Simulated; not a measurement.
# EuZn2As2 (P-3m1): notebook

The runs below take EuZn2As2 through band structure, with LDA, PBE.

Everything below comes from runs of the program. Logs are shortened: lines on timing, memory, paths and dates and some standing lists are left out, and cuts for length are marked.

## 1. The structure

It takes space group P-3m1 (No. 164, trigonal). Conventional cell: a = 4.207 Å, b = 4.207 Å, c = 7.088 Å, α = 90.00°, β = 90.00°, γ = 120.00°. Around Eu (site symmetry -3m) lie 6 As at 3.08 Å. As (site symmetry 3m) has 4 Zn at 2.53 to 2.59 Å as nearest neighbours. Zn (site symmetry 3m) is surrounded by 4 As at 2.53 to 2.59 Å.

The cell is a database's computed one.

## 2. Band structure, LDA, collinear spin, ferromagnetic start

input.yaml reads:

```yaml
crystal:
  lattice:
    - [4.2070070711, 0.0, 0.0]
    - [-2.1035035355, 3.6433749974, 0.0]
    - [0.0, 0.0, 7.0875974526]
  atoms:
    - { symbol: Eu, position: [0.0, 0.0, 0.0], spin: 7.0 }
    - { symbol: As, position: [0.3333333333, 0.6666666667, 0.26694687] }
    - { symbol: As, position: [0.6666666667, 0.3333333333, 0.73305313] }
    - { symbol: Zn, position: [0.3333333333, 0.6666666667, 0.63249327] }
    - { symbol: Zn, position: [0.6666666667, 0.3333333333, 0.36750673] }
hamiltonian:
  xc: lda
  pseudopotentials: { kind: paw }
magnetization:
  spin_polarized: true
kpoints:
  mp_grid: { grid: [7, 7, 4] }
  band_path:
    path:
      - [[0.0, 0.0, 0.0], [0.5, 0.0, 0.0], [0.3333333333, 0.3333333333, 0.0], [0.0, 0.0, 0.0], [0.0, 0.0, 0.5], [0.5, 0.0, 0.5], [0.3333333333, 0.3333333333, 0.5], [0.0, 0.0, 0.5]]
      - [[0.5, 0.0, 0.5], [0.5, 0.0, 0.0]]
      - [[0.3333333333, 0.3333333333, 0.0], [0.3333333333, 0.3333333333, 0.5]]
    npoints: 14
scf:
  occupations: { method: fermi_dirac, width: 0.05 }
  n_extra_bands: 12
output:
  forces: true
  stress: true
  eigenvalues: true
  fatbands: true
```

Potentials or basis: built-in PAW.

Command:

```console
dft run input.yaml --threads 2 --pin off --max-ram 5632MiB --backend cpu --events-out ev --progress --plain --runs-dir out
```

Standard output:

```text
Warning: RAYON_NUM_THREADS=2 ignored (pool sized by the plan → 2); use --threads N
Eu: projections on atomic orbitals take those of the free atom [Kr 4d10] 4f7 5s2 5p6 5d0 6s2, of charge +0.00 (hamiltonian.pseudopotentials.projection_atoms); the dataset's partial waves leave at most 1.0e-3 of an orbital's norm unspanned inside its sphere
scf.n_extra_bands = 12 over 36 filled bands (N_el = 71.0): the run solves 48 bands
Engine: dft, x86_64-unknown-linux-gnu
Pseudopotentials: kind: paw
Pseudopotential: Eu, paw, valence charge 17, recommended cutoff 420 eV (normal), Eu.paw
Pseudopotential: As, paw, valence charge 15, recommended cutoff 420 eV (normal), As.paw
Pseudopotential: Zn, paw, valence charge 12, recommended cutoff 420 eV (normal), Zn.paw
Functional definition: SPW92
  exchange = slater_x
  correlation = pw_c
Crystal: 5 atoms, lattice volume = 108.637 Å³
Basis set: ecut = 420 eV, 2081 PW (Γ)
Bands: 48, of which v1, the nominal top of the filled ones, is band 36 counted from 1 (35 counted from 0)
Symmetry: 12 space group operations
Space group: P-3m1 (ITA 164), of the structure as read, at distance tolerance 4.8e-5 Å
Magnetic group: BNS 164.85 (UNI 1315), of the structure as read, at distance tolerance 4.8e-5 Å
k-points: 28 of 196
Non-local potential: Eu, projectors of the file, l = 0: 3, l = 1: 2, l = 2: 2, l = 3: 3
Non-local potential: As, projectors of the file, l = 0: 2, l = 1: 2, l = 2: 3, l = 3: 1
Non-local potential: Zn, projectors of the file, l = 0: 2, l = 1: 2, l = 2: 3, l = 3: 1
PAW form: soft (Blöchl's): semilocal exchange-correlation on the pseudo side does not see the compensation charge
PAW frozen core: Eu, regenerated for the run's functional, and the local potential with it (the file was generated under x = pbe(κ = 0.804, μ = 0.2195149727645171), c = pbe(β = 0.06672455060314922))
PAW frozen core: As, regenerated for the run's functional, and the local potential with it (the file was generated under x = pbe(κ = 0.804, μ = 0.2195149727645171), c = pbe(β = 0.06672455060314922))
PAW frozen core: Zn, regenerated for the run's functional, and the local potential with it (the file was generated under x = pbe(κ = 0.804, μ = 0.2195149727645171), c = pbe(β = 0.06672455060314922))
PAW one-centre angular grid: Eu, 590 points (default); XC on 64 Gauss nodes
PAW one-centre angular grid: As, 590 points (default); XC on 64 Gauss nodes
PAW one-centre angular grid: Zn, 590 points (default); XC on 64 Gauss nodes
Initial density: superposition of atomic densities (chi_scale 0.1, normalization cell)
Starting moments: Σ|m| = 7 μB on 1 of 5 sites
Initial wavefunctions: pseudopotential atomic-orbital guess
Functional: x = slater, c = lda
SCF iter   1: F=—  HF=-24609.069508 eV  |F-HF|=—  |Δ(HF+E_count)|=         —  Δρ=3.56e-2 (↑3.56e-2 ↓2.42e-2)  dr2=4.80e0  dr2_m=3.98e-1  M=6.945 μB ∫|m|=7.058 μB  β_m=0.30  ethr=3.10e-3  ⟨swp⟩=6.2  Hψ=10752  notcnv=0  defer=1
Mixer restart at iter 1: flushing history
preconditioner: auto → Kerker (q_TF=auto, 2.542 Å⁻¹)  [metal: Δε(μ)=0.024 eV  Ē_g=10.216 eV  σ=0.050 eV  W_gap=0.12  n_scr=34 (ndim 8)  ℏωp=24.9 eV  f_vac=0.010  D(μ)=4.29/eV (n_scr^D=36)]
spin=Collinear: Kerker preconditioning applied to the charge; magnetization (m = ρ↑ − ρ↓) channel mixes plain (no charge-response kernel on spin).
SCF iter   2: F=—  HF=-24608.807455 eV  |F-HF|=—  |Δ(HF+E_count)|=   2.62e-1  Δρ=2.19e-2 (↑2.19e-2 ↓1.53e-2)  dr2=2.26e0  dr2_m=1.64e-1  M=6.924 μB ∫|m|=7.039 μB  β_m=0.45  ethr=3.10e-3  ⟨swp⟩=2.6  Hψ=4823  notcnv=0  defer=182
SCF iter   3: F=—  HF=-24608.783059 eV  |F-HF|=—  |Δ(HF+E_count)|=   2.44e-2  Δρ=1.27e-2 (↑1.27e-2 ↓7.63e-3)  dr2=9.10e-1  dr2_m=3.82e-2  M=6.944 μB ∫|m|=7.065 μB  β_m=0.51  ethr=3.10e-3  ⟨swp⟩=2.4  Hψ=3705  notcnv=0  defer=189
SCF iter   4: F=—  HF=-24608.860293 eV  |F-HF|=—  |Δ(HF+E_count)|=   7.72e-2  Δρ=5.12e-3 (↑5.12e-3 ↓3.21e-3)  dr2=1.59e-1  dr2_m=3.27e-3  M=6.955 μB ∫|m|=7.090 μB  β_m=0.69  ethr=1.28e-3  ⟨swp⟩=3.1  Hψ=4709  notcnv=0  defer=191
SCF iter   5: F=—  HF=-24608.886918 eV  |F-HF|=—  |Δ(HF+E_count)|=   2.66e-2  Δρ=2.12e-3 (↑2.12e-3 ↓1.87e-3)  dr2=3.00e-2  dr2_m=1.40e-3  M=6.956 μB ∫|m|=7.087 μB  β_m=0.71  ethr=2.24e-4  ⟨swp⟩=3.4  Hψ=6003  notcnv=0  defer=226
SCF iter   6: F=—  HF=-24608.871013 eV  |F-HF|=—  |Δ(HF+E_count)|=   1.59e-2  Δρ=8.48e-4 (↑7.61e-4 ↓8.48e-4)  dr2=6.48e-3  dr2_m=6.59e-5  M=6.957 μB ∫|m|=7.083 μB  β_m=0.85  ethr=4.23e-5  ⟨swp⟩=3.4  Hψ=5199  notcnv=0  defer=226
SCF iter   7: F=—  HF=-24608.871813 eV  |F-HF|=—  |Δ(HF+E_count)|=   8.00e-4  Δρ=1.32e-3 (↑1.32e-3 ↓5.35e-4)  dr2=2.55e-3  dr2_m=3.23e-4  M=6.955 μB ∫|m|=7.075 μB  β_m=0.75  ethr=9.12e-6  ⟨swp⟩=2.0  Hψ=5022  notcnv=0  defer=226
SCF iter   8: F=—  HF=-24608.871891 eV  |F-HF|=—  |Δ(HF+E_count)|=   7.81e-5  Δρ=6.14e-4 (↑6.14e-4 ↓2.60e-4)  dr2=7.31e-4  dr2_m=7.06e-5  M=6.954 μB ∫|m|=7.074 μB  β_m=0.88  ethr=3.58e-6  ⟨swp⟩=2.0  Hψ=4955  notcnv=0  defer=226
SCF iter   9: F=—  HF=-24608.872202 eV  |F-HF|=—  |Δ(HF+E_count)|=   3.11e-4  Δρ=2.05e-4 (↑2.05e-4 ↓1.74e-4)  dr2=1.58e-4  dr2_m=7.79e-7  M=6.954 μB ∫|m|=7.072 μB  β_m=0.94  ethr=1.03e-6  ⟨swp⟩=2.0  Hψ=4909  notcnv=0  defer=226
SCF iter  10: F=—  HF=-24608.872198 eV  |F-HF|=—  |Δ(HF+E_count)|=   4.49e-6  Δρ=8.93e-5 (↑8.93e-5 ↓5.45e-5)  dr2=3.24e-5  dr2_m=1.19e-6  M=6.954 μB ∫|m|=7.072 μB  β_m=0.97  ethr=2.22e-7  ⟨swp⟩=2.0  Hψ=3808  notcnv=0  defer=226
SCF iter  11: F=—  HF=-24608.872195 eV  |F-HF|=—  |Δ(HF+E_count)|=   2.11e-6  Δρ=1.05e-4 (↑1.05e-4 ↓6.46e-5)  dr2=1.90e-5  dr2_m=1.61e-6  M=6.954 μB ∫|m|=7.073 μB  β_m=0.79  ethr=4.56e-8  ⟨swp⟩=2.1  Hψ=4705  notcnv=0  defer=226
SCF iter  12: F=—  HF=-24608.872193 eV  |F-HF|=—  |Δ(HF+E_count)|=   2.49e-6  Δρ=3.48e-5 (↑3.48e-5 ↓1.48e-5)  dr2=2.54e-6  dr2_m=2.31e-7  M=6.954 μB ∫|m|=7.072 μB  β_m=0.89  ethr=2.68e-8  ⟨swp⟩=2.0  Hψ=3840  notcnv=0  defer=226
SCF iter  13: F=—  HF=-24608.872194 eV  |F-HF|=—  |Δ(HF+E_count)|=   1.21e-6  Δρ=2.21e-5 (↑2.21e-5 ↓1.07e-5)  dr2=1.26e-6  dr2_m=8.03e-8  M=6.954 μB ∫|m|=7.073 μB  β_m=0.83  ethr=3.58e-9  ⟨swp⟩=2.0  Hψ=3964  notcnv=0  defer=226
SCF iter  14: F=—  HF=-24608.872194 eV  |F-HF|=—  |Δ(HF+E_count)|=   1.34e-7  Δρ=1.19e-5 (↑1.19e-5 ↓2.16e-6)  dr2=3.44e-7  dr2_m=2.95e-8  M=6.954 μB ∫|m|=7.073 μB  β_m=0.80  ethr=1.77e-9  ⟨swp⟩=2.1  Hψ=3997  notcnv=0  defer=226
SCF iter  15: F=—  HF=-24608.872194 eV  |F-HF|=—  |Δ(HF+E_count)|=   1.25e-8  Δρ=3.17e-6 (↑3.17e-6 ↓1.79e-6)  dr2=1.92e-8  dr2_m=1.71e-9  M=6.954 μB ∫|m|=7.073 μB  β_m=0.90  ethr=4.85e-10  ⟨swp⟩=2.0  Hψ=4687  notcnv=0  defer=226
SCF iter  16: F=-24608.872194 eV  HF=-24608.872194 eV  |F-HF|=2.90e-8  |Δ(HF+E_count)|=   1.23e-8  Δρ=3.49e-6 (↑3.49e-6 ↓6.30e-7)  dr2=2.37e-8  dr2_m=2.82e-9  M=6.954 μB ∫|m|=7.073 μB  ethr=2.70e-11  ⟨swp⟩=10.0  Hψ=12588  notcnv=0
SCF 1 converged in 16 iterations: F = -24608.872194 eV  dr2 = 2.37e-8
NSCF: frozen V_eff on 129 k-points
SCF converged after 16 iterations
Magnetization: 6.9538 μB (38.9769 up, 32.0231 down)
Absolute magnetization: 7.0736 μB (∫|ρ↑−ρ↓|, with the PAW one-centre terms)
Spin contamination: 0.0242 ħ² per cell (⟨S²⟩ above its minimum at these occupations)
Per-site moments (μB) at R_I (Å): [(6.754821092281023, 1.2700275063037967), (-0.01935556844973022, 1.0441724455182582), (-0.019355568449729823, 1.0441724455182582), (0.0014531143722000639, 1.0441724455182582), (0.0014531143722000533, 1.0441724455182582)]
Free energy (F): -24608.872194 eV
Harris-Foulkes:  -24608.872194 eV  (|F-HF|=2.90e-8)
Internal energy: -24608.855270 eV  (E = F + TS)
E sigma→0 (E₀):  -24608.863732 eV
Entropy (-TS):   -0.016924 eV (-3.385 meV/atom)
Fermi energy:    10.601058 eV
--- Per-component energies (eV) ---
  E_band       = -397.339876
  E_kinetic    = 825.454576
  E_local      = -8797.270475  (includes V_loc(G=0)·N_el)
  E_nonlocal   = 378.206592
  E_hartree    = 4116.923354
  E_xc         = -606.680134
  E_vxc        = -471.342579  (∫ρ·V_xc dr)
  E_paw        = -13206.541080  (= ΣΔE_a)
  E_vpaw       = -566.230854  (= ΣTr[D̂ρ^β])
  E_aug_tail   = -0.000642  (compensation charges beyond the density's cutoff)
  E_ewald      = -7327.347093
  E_core_change = 8.399631  (= ΣΔE_core)
  E_smearing   = -0.016924  (= −TS)
  E_closure    = 0.000000  (closes the sum)
  Σ components = -24608.872194   (vs F -24608.872194, Δ=0.00e0)
--- Forces (eV/Å), atoms counted from 1 ---
  atom   1  Eu    -0.00000000     0.00000000    -0.00000000
  atom   2  As    -0.00000000    -0.00000000    -0.02488364
  atom   3  As     0.00000000     0.00000000     0.02488364
  atom   4  Zn    -0.00000000    -0.00000000     0.05030820
  atom   5  Zn     0.00000000     0.00000000    -0.05030820
  max |Σ_I F_I| component: 5.09e-17 eV/Å
--- Stress (GPa, compression-positive) ---
       -4.408253       0.000000       0.000000
        0.000000      -4.408253      -0.000000
        0.000000       0.000000      -5.475155
  P = ⅓ Tr σ = -4.7639 GPa (-47.639 kbar)
--- Band table (eV; the first three rows and the last of 56) ---
  k-point 0 ↑: bands = ["-30.7316", "-25.0493", "-25.0493", "-25.0492", "-25.0492", "-25.0331", "-25.0331", "-25.0328", "-25.0327", "-25.0327", "-25.0326", "-9.6319", "-9.4596", "-9.4596", "-1.9192", "-0.7167", "2.6287", "2.6287", "2.6755", "2.6755", "2.8798", "2.8798", "2.9243", "2.9613", "3.0738", "3.0738", "4.8219", "8.5581", "8.5581", "9.5212", "9.6204", "9.6204", "10.0624", "10.2813", "10.2813", "10.3562", "10.4254", "10.6958", "10.8506", "10.8506", "11.0325", "11.6690", "12.3585", "12.3585", "13.0994", "13.0994", "14.5844", "14.5844"]
  k-point 1 ↑: bands = ["-30.7316", "-25.0494", "-25.0494", "-25.0491", "-25.0491", "-25.0331", "-25.0331", "-25.0328", "-25.0328", "-25.0327", "-25.0327", "-9.6328", "-9.4596", "-9.4596", "-1.7907", "-0.8976", "2.6246", "2.6246", "2.6792", "2.6792", "2.8008", "2.8827", "2.8827", "2.9731", "3.0707", "3.0707", "5.3147", "8.6280", "8.6938", "8.6938", "9.4586", "9.4586", "10.0010", "10.2833", "10.2833", "10.2944", "10.3562", "10.5496", "10.6441", "10.6441", "11.5853", "12.3625", "12.3625", "12.5157", "13.5172", "13.5172", "14.9032", "14.9032"]
  k-point 2 ↑: bands = ["-30.7316", "-25.0494", "-25.0494", "-25.0491", "-25.0491", "-25.0330", "-25.0330", "-25.0329", "-25.0329", "-25.0327", "-25.0327", "-9.6338", "-9.4596", "-9.4596", "-1.5745", "-1.1646", "2.6208", "2.6208", "2.6827", "2.6827", "2.7172", "2.8855", "2.8855", "2.9740", "3.0675", "3.0675", "5.9751", "7.7260", "9.0423", "9.0423", "9.0684", "9.0684", "10.1433", "10.2498", "10.2847", "10.2847", "10.3261", "10.3562", "10.5137", "10.5137", "11.8236", "12.2813", "12.2813", "13.4560", "14.2860", "14.2860", "14.9581", "14.9581"]
  k-point 27 ↓: bands = ["-27.8222", "-25.0534", "-25.0532", "-25.0531", "-25.0522", "-25.0380", "-25.0379", "-25.0379", "-25.0372", "-25.0370", "-25.0370", "-7.5088", "-7.4258", "-7.3936", "-0.7369", "-0.5129", "2.7542", "2.7632", "2.7706", "2.8238", "2.8270", "2.8757", "2.8988", "3.0119", "3.1166", "3.2100", "4.9714", "5.1659", "6.6045", "7.4705", "7.9467", "8.4954", "12.0094", "12.1358", "13.7516", "14.0910", "14.1206", "14.4473", "14.7116", "14.7376", "14.7932", "15.0789", "15.1800", "15.2188", "15.4096", "15.7145", "16.5354", "16.8413"]
```

Run time: 35 s. Hardware: 2 threads of Intel Xeon Platinum 8488C (Sapphire Rapids), shared host; peak memory 0.86 GiB.

Results:

```yaml
Free_energy: -24608.8722 eV
Pressure: -4.8 GPa
Largest_force: 0.050 eV/Å
Band_gap_on_the_k_mesh: none (metal or under the smearing width)
Net_moment: 6.95 μB per cell
Absolute_moment: 7.07 μB per cell
Site_moments: Eu +6.75; As -0.02; Zn +0.00 μB
```

Forces on the atoms (eV/Å):
```
Eu   0.000  0.000  0.000
As   0.000  0.000 -0.025
As   0.000  0.000  0.025
Zn   0.000  0.000  0.050
Zn   0.000  0.000 -0.050
```

Levels at the corners of the path, in eV from the Fermi level:
Spin up:
| point | band 35 | band 36 | band 37 | band 38 | band 39 | band 40 | band 41 | band 42 | band 43 | band 44 |
| --- | --- | --- | --- | --- | --- | --- | --- | --- | --- | --- |
| Γ | -0.32 | -0.24 | -0.18 | 0.09 | 0.25 | 0.25 | 0.43 | 1.07 | 1.76 | 1.76 |
| M | -0.34 | -0.30 | -0.30 | -0.26 | -0.21 | -0.18 | 1.99 | 2.35 | 3.64 | 4.05 |
| K | -0.35 | -0.31 | -0.30 | -0.30 | -0.26 | 2.28 | 2.28 | 2.44 | 2.88 | 2.88 |
| Γ | -0.32 | -0.24 | -0.18 | 0.09 | 0.25 | 0.25 | 0.43 | 1.07 | 1.76 | 1.76 |
| A | -0.32 | -0.32 | -0.27 | -0.24 | -0.09 | -0.09 | 1.22 | 1.68 | 1.68 | 2.85 |
| L | -0.30 | -0.30 | -0.29 | -0.17 | -0.10 | -0.01 | 1.14 | 1.39 | 2.15 | 3.06 |
| H | -0.35 | -0.31 | -0.28 | -0.28 | -0.27 | 1.27 | 1.27 | 3.06 | 3.97 | 3.97 |
| A | -0.32 | -0.32 | -0.27 | -0.24 | -0.09 | -0.09 | 1.22 | 1.68 | 1.68 | 2.85 |
| L | -0.30 | -0.30 | -0.29 | -0.17 | -0.10 | -0.01 | 1.14 | 1.39 | 2.15 | 3.06 |
| M | -0.34 | -0.30 | -0.30 | -0.26 | -0.21 | -0.18 | 1.99 | 2.35 | 3.64 | 4.05 |
| K | -0.35 | -0.31 | -0.30 | -0.30 | -0.26 | 2.28 | 2.28 | 2.44 | 2.88 | 2.88 |
| H | -0.35 | -0.31 | -0.28 | -0.28 | -0.27 | 1.27 | 1.27 | 3.06 | 3.97 | 3.97 |
Spin down:
```tsv
point	band 29	band 30	band 31	band 32	band 33	band 34	band 35	band 36
Γ	-1.94	-0.55	-0.54	-0.54	-0.29	0.27	1.52	2.26
M	-3.08	-2.79	-2.75	-2.05	0.06	2.33	2.36	3.64
K	-4.69	-2.63	-2.63	-2.44	2.49	2.58	2.58	3.08
Γ	-1.94	-0.55	-0.54	-0.54	-0.29	0.27	1.52	2.26
A	-1.40	-1.40	-1.37	-1.37	-0.26	1.12	2.20	2.20
L	-3.22	-3.13	-1.53	-1.44	0.41	1.01	1.64	2.25
H	-4.14	-3.32	-2.41	-2.41	1.55	1.55	3.31	3.60
A	-1.40	-1.40	-1.37	-1.37	-0.26	1.12	2.20	2.20
L	-3.22	-3.13	-1.53	-1.44	0.41	1.01	1.64	2.25
M	-3.08	-2.79	-2.75	-2.05	0.06	2.33	2.36	3.64
K	-4.69	-2.63	-2.63	-2.44	2.49	2.58	2.58	3.08
H	-4.14	-3.32	-2.41	-2.41	1.55	1.55	3.31	3.60
```

Caveat: spin-orbit coupling is left out, which moves the levels of the heavy elements; a cell with one magnetic atom can't hold antiferromagnetic order, which such compounds often take; without U or exact exchange the f levels are misplaced, which can close gaps and shift moments and volumes; the PAW data sets come from PBE, with cores solved anew for the run's functional, which leaves a small shift of forces and pressure. The state reached can hang on the start; a lower one may exist.

(Part 1 of 2 ends here.)
